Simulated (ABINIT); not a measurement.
# NaTiO2 (R-3m) in ABINIT: equation of state

How stiff is NaTiO2 in PBEsol, and what volume does it want? The cell is scaled to several volumes.

Everything below comes from runs of ABINIT 10.8.3 (patched build). Logs are shortened: lines on timing, memory, paths and dates and some standing lists are left out, and cuts for length are marked. The log counts tension as positive stress, the text compression.

### Step 1. The crystal as given

Symmetry: R-3m, No. 166, trigonal system. The conventional cell has a = 3.013 Å, b = 3.013 Å, c = 16.197 Å, α = 90.00°, β = 90.00°, γ = 120.00°. Ti (site symmetry -3m) is surrounded by 6 O at 2.07 Å. Na (site symmetry -3m) has 6 O at 2.35 Å as nearest neighbours. O (site symmetry 3m) has 3 Ti at 2.07 Å and 3 Na at 2.35 Å as nearest neighbours.

The cell comes from a database or a generator and needn't be the stable form of this composition.

### Step 2. Equation of state, PBEsol

Contents of run.abi:

```
# Datasets: one volume each
ndtset 7
scalecart1 3*0.9795861087
scalecart2 3*0.9864848297
scalecart3 3*0.9932883884
scalecart4 3*1.0000000000
scalecart5 3*1.0066227096
scalecart6 3*1.0131594038
scalecart7 3*1.0196128224

# Pseudopotentials
pp_dirpath "./"
pseudos "Ti.upf, Na.upf, O.upf"

# Structure
acell 3*1.0 Angstrom
rprim
     1.5065914500     0.8698309792     5.3990454898
    -1.5065914500     0.8698309792     5.3990454898
     0.0000000000    -1.7396619584     5.3990454898
ntypat 3
znucl 22 11 8
natom 4
typat 1 2 3 3
xred
     0.5000000000     0.5000000000     0.5000000000
     0.0000000000     0.0000000000     0.0000000000
     0.2361963900     0.2361963900     0.2361963900
     0.7638036100     0.7638036100     0.7638036100

# Plane-wave basis
ecut 44.0

# k points
kptopt 1
ngkpt 10 10 10
nshiftk 1
shiftk 0.0 0.0 0.0

# Exchange and correlation
ixc -116133

# Bands and occupations
nband 21
occopt 3
tsmear 0.05 eV

# SCF cycle
nstep 100
tolvrs 1.0e-10

# Output
iomode 3
prtwf 0
prtden 0
prteig 0
prtebands 0
enunit 2
```

Potentials or basis: PseudoDojo NC SR PBEsol v0.4.1 standard.

Command:

```console
mpirun --bind-to none -np 4 abinit run.abi > log 2>&1
```

run.abo:

```text
.Version 10.8.3 of ABINIT
 DATASET    1 : space group R-3 m (#166); Bravais hR (rhombohedral)
================================================================================
 Values of the parameters that define the memory need for DATASET  1.
     intxc =       0    ionmov =       0      iscf =       7    lmnmax =       6
     lnmax =       6     mgfft =      64  mpssoang =       3    mqgrid =    3001
     natom =       4  nloc_mem =       1    nspden =       1   nspinor =       1
    nsppol =       1      nsym =      12    n1xccc =    2501    ntypat =       3
    occopt =       3   xclevel =       2
       mpw =        3792          nfft =      262144          nkpt =         116
================================================================================
================================================================================
[... 61 lines left out ...]
 DATASET    7 : space group R-3 m (#166); Bravais hR (rhombohedral)
================================================================================
 Values of the parameters that define the memory need for DATASET  7.
     intxc =       0    ionmov =       0      iscf =       7    lmnmax =       6
     lnmax =       6     mgfft =      72  mpssoang =       3    mqgrid =    3001
     natom =       4  nloc_mem =       1    nspden =       1   nspinor =       1
    nsppol =       1      nsym =      12    n1xccc =    2501    ntypat =       3
    occopt =       3   xclevel =       2
       mpw =        4255          nfft =      373248          nkpt =         116
================================================================================
================================================================================

--------------------------------------------------------------------------------
------------- Echo of variables that govern the present computation ------------
--------------------------------------------------------------------------------
 -outvars: echo values of preprocessed input variables --------
            acell      1.8897261259E+00  1.8897261259E+00  1.8897261259E+00 Bohr
              amu      4.78800000E+01  2.29897680E+01  1.59994000E+01
             ecut      4.40000000E+01 Hartree
           enunit           2
                       outvar_i_n : Printing only first  50 k-points.
              ixc     -116133
           jdtset        1    2    3    4    5    6    7
                       outvar_i_n : Printing only first  50 k-points.
         kptrlatt       10    0    0      0   10    0      0    0   10
          kptrlen1     5.57785190E+01
          kptrlen2     5.61713385E+01
          kptrlen3     5.65587392E+01
          kptrlen4     5.69409045E+01
          kptrlen5     5.73180076E+01
          kptrlen6     5.76902128E+01
          kptrlen7     5.80576763E+01
            natom           4
            nband          21
           ndtset           7
            ngfft1         64      64      64
            ngfft2         64      64      64
            ngfft3         64      64      64
            ngfft4         64      64      64
            ngfft5         72      72      72
            ngfft6         72      72      72
            ngfft7         72      72      72
             nkpt         116
            nstep         100
             nsym          12
           ntypat           3
                       prtocc : prtvol=0, do not print more k-points.
           occopt           3
           prtden           0
        prtebands           0
           prteig           0
            prtwf           0
            rprim1     1.4758360559E+00  8.5207434414E-01  5.2888299620E+00
                      -1.4758360559E+00  8.5207434414E-01  5.2888299620E+00
                       0.0000000000E+00 -1.7041486883E+00  5.2888299620E+00
            rprim2     1.4862296100E+00  8.5807506538E-01  5.3260764705E+00
                      -1.4862296100E+00  8.5807506538E-01  5.3260764705E+00
                       0.0000000000E+00 -1.7161501308E+00  5.3260764705E+00
            rprim3     1.4964797933E+00  8.6399301151E-01  5.3628091935E+00
                      -1.4964797933E+00  8.6399301151E-01  5.3628091935E+00
                       0.0000000000E+00 -1.7279860230E+00  5.3628091935E+00
            rprim4     1.5065914500E+00  8.6983097920E-01  5.3990454898E+00
                      -1.5065914500E+00  8.6983097920E-01  5.3990454898E+00
                       0.0000000000E+00 -1.7396619584E+00  5.3990454898E+00
            rprim5     1.5165691677E+00  8.7559161718E-01  5.4348018002E+00
                      -1.5165691677E+00  8.7559161718E-01  5.4348018002E+00
                       0.0000000000E+00 -1.7511832344E+00  5.4348018002E+00
            rprim6     1.5264172953E+00  8.8127743629E-01  5.4700937095E+00
                      -1.5264172953E+00  8.8127743629E-01  5.4700937095E+00
                       0.0000000000E+00 -1.7625548726E+00  5.4700937095E+00
            rprim7     1.5361399605E+00  8.8689081971E-01  5.5049360101E+00
                      -1.5361399605E+00  8.8689081971E-01  5.5049360101E+00
                       0.0000000000E+00 -1.7737816394E+00  5.5049360101E+00
          spgroup         166
           tolvrs      1.00000000E-10
           tsmear      1.83746611E-03 Hartree
            typat      1  2  3  3
                       outvars : Printing only first  50 k-points.
           xangst1     0.0000000000E+00  0.0000000000E+00  7.9332449431E+00
                       0.0000000000E+00  0.0000000000E+00  0.0000000000E+00
                      -1.1853352998E-17 -5.9017009747E-17  3.7476076331E+00
                       7.5990918411E-17  1.0482038794E-16  1.2118882253E+01
           xangst2     3.4998628007E-17 -2.2235475206E-17  7.9891147058E+00
                       0.0000000000E+00  0.0000000000E+00  0.0000000000E+00
                       1.0583105485E-17  1.9425628018E-17  3.7740001056E+00
                       8.3165994846E-17 -1.0041157555E-16  1.2204229306E+01
           xangst3     0.0000000000E+00  0.0000000000E+00  8.0442137902E+00
                       0.0000000000E+00  0.0000000000E+00  0.0000000000E+00
                       2.5027492452E-17  1.2200592158E-17  3.8000285153E+00
                      -7.8126781885E-18 -3.3779043359E-17  1.2288399065E+01
           xangst4     3.3868318826E-17 -2.0930306587E-17  8.0985682347E+00
                       0.0000000000E+00  0.0000000000E+00  0.0000000000E+00
                       6.7407360879E-18 -1.1057543374E-17  3.8257051624E+00
                      -2.5763861356E-16  6.5767568264E-17  1.2371431307E+01
           xangst5     0.0000000000E+00  0.0000000000E+00  8.1522027003E+00
[... 24 lines left out ...]
                       0.0000000000E+00  0.0000000000E+00  0.0000000000E+00
                       1.2738145093E-17 -2.0895728601E-17  7.2295349954E+00
                      -4.8686641909E-16  1.2428269199E-16  2.3378616956E+01
            xcart5     0.0000000000E+00  0.0000000000E+00  1.5405430426E+01
                       0.0000000000E+00  0.0000000000E+00  0.0000000000E+00
                      -5.3464762961E-17  1.3987407359E-17  7.2774141062E+00
                       5.3464762961E-17 -4.9241100912E-16  2.3533446747E+01
            xcart6     0.0000000000E+00  0.0000000000E+00  1.5505468491E+01
                       0.0000000000E+00  0.0000000000E+00  0.0000000000E+00
                      -1.2736050425E-16  3.5809805248E-17  7.3246713657E+00
                      -3.5300701516E-16 -1.8398316821E-16  2.3686265616E+01
            xcart7     6.0902182382E-17 -3.5973362862E-17  1.5604232100E+01
                       0.0000000000E+00  0.0000000000E+00  0.0000000000E+00
                       3.8485003608E-17 -1.4417637008E-16  7.3713265813E+00
                      -5.2191227124E-16  5.4242962930E-17  2.3837137618E+01
             xred      5.0000000000E-01  5.0000000000E-01  5.0000000000E-01
                       0.0000000000E+00  0.0000000000E+00  0.0000000000E+00
                       2.3619639000E-01  2.3619639000E-01  2.3619639000E-01
                       7.6380361000E-01  7.6380361000E-01  7.6380361000E-01
            znucl       22.00000   11.00000    8.00000

================================================================================

 chkinp: Checking input parameters for consistency, jdtset=   1.

 chkinp: Checking input parameters for consistency, jdtset=   2.
[... 29 lines left out ...]
 getcut: wavevector=  0.0000  0.0000  0.0000  ngfft=  64  64  64
         ecut(hartree)=     44.000   => boxcut(ratio)=   2.04240

--- Pseudopotential description ------------------------------------------------
- pspini: atom type   1  psp file is ./Ti.upf
12 -116133 2 -1 1586                          pspcod,pspxc,lmax,lloc,mmax
     nproj     2     2     2

- pspini: atom type   2  psp file is ./Na.upf
12 -116133 1 -1 2016                          pspcod,pspxc,lmax,lloc,mmax
     nproj     2     2     0

- pspini: atom type   3  psp file is ./O.upf
12 -116133 2 -1 936                           pspcod,pspxc,lmax,lloc,mmax
     nproj     2     2     1

   1.20636755E+03                                ecore*ucvol(ha*bohr**3)
--------------------------------------------------------------------------------

================================================================================

--- !BeginCycle
iteration_state: {dtset: 1, }
solver: {iscf: 7, nstep: 100, nline: 4, wfoptalg: 0, }
tolerances: {tolvrs: 1.00E-10, }
...
[... 1228 lines left out ...]
-Cartesian components of stress tensor (GPa)         [Pressure= -1.1940E+01 GPa]
- sigma(1 1)=  1.42580287E+01  sigma(3 2)=  0.00000000E+00
- sigma(2 2)=  1.42580287E+01  sigma(3 1)=  0.00000000E+00
- sigma(3 3)=  7.30371699E+00  sigma(2 1)=  0.00000000E+00

== END DATASET(S) ==============================================================
================================================================================

 -outvars: echo values of variables after computation  --------
            acell      1.8897261259E+00  1.8897261259E+00  1.8897261259E+00 Bohr
           etotal1    -1.3811091888E+02
           etotal2    -1.3811183195E+02
           etotal3    -1.3811200287E+02
           etotal4    -1.3811150897E+02
           etotal5    -1.3811041859E+02
           etotal6    -1.3810879536E+02
           etotal7    -1.3810669410E+02
            fcart1    -0.0000000000E+00  7.1822851014E-19 -4.3368086899E-19
                      -0.0000000000E+00  7.1822851014E-19 -4.3368086899E-19
                       6.0438680163E-18  4.2512099463E-18  1.0523442638E-02
                      -6.0438680163E-18 -5.6876669666E-18 -1.0523442638E-02
            fcart2    -1.2037062152E-35 -7.1320576883E-19  2.1684043450E-19
                      -1.2037062152E-35 -7.1320576883E-19  2.1684043450E-19
                      -2.8061080394E-19  2.3225830773E-18  6.2623609468E-03
                       2.8061080394E-19 -8.9617153966E-19 -6.2623609468E-03
            fcart3     2.1684043450E-19 -0.0000000000E+00 -0.0000000000E+00
                       2.1684043450E-19 -0.0000000000E+00 -0.0000000000E+00
[... 66 lines left out ...]
                       0.0000000000E+00  0.0000000000E+00  0.0000000000E+00
                       6.7407360879E-18 -1.1057543374E-17  3.8257051624E+00
                      -2.5763861356E-16  6.5767568264E-17  1.2371431307E+01
           xangst5     0.0000000000E+00  0.0000000000E+00  8.1522027003E+00
                       0.0000000000E+00  0.0000000000E+00  0.0000000000E+00
                      -2.8292334126E-17  7.4018172091E-18  3.8510416967E+00
                       2.8292334126E-17 -2.6057268425E-16  1.2453363704E+01
           xangst6     0.0000000000E+00  0.0000000000E+00  8.2051405643E+00
                       0.0000000000E+00  0.0000000000E+00  0.0000000000E+00
                      -6.7396276374E-17  1.8949732851E-17  3.8760491615E+00
                      -1.8680326758E-16 -9.7359699741E-17  1.2534231967E+01
           xangst7     3.2228046989E-17 -1.9036283813E-17  8.2574040152E+00
                       0.0000000000E+00  0.0000000000E+00  0.0000000000E+00
                       2.0365386857E-17 -7.6294849348E-17  3.9007380383E+00
                      -2.7618407984E-16  2.8704139815E-17  1.2614069992E+01
             xred      5.0000000000E-01  5.0000000000E-01  5.0000000000E-01
                       0.0000000000E+00  0.0000000000E+00  0.0000000000E+00
                       2.3619639000E-01  2.3619639000E-01  2.3619639000E-01
                       7.6380361000E-01  7.6380361000E-01  7.6380361000E-01
 Calculation completed.
```

Run time: 33 min. Hardware: 4 MPI ranks of Arm Neoverse V2, shared host; peak memory 1 GiB.

Results:

```yaml
Equilibrium_volume: 10.35 Å³/atom
Bulk_modulus_at_fixed_shape_and_positions: 171 GPa
Pressure_derivative_of_the_bulk_modulus: 4.4
```

Energy against volume, from the lowest point:
```csv
volume (Å³/atom),energy (meV/atom)
9.976,7.37
10.188,1.16
10.401,0.00
10.613,3.36
10.825,10.78
11.038,21.82
11.250,36.11
```

Caveat: pressures at fixed basis lie under the slope of the energies; the cell was scaled at fixed shape and fractional positions, which overstates the stiffness of a crystal with free parameters, most of all of layers and chains.
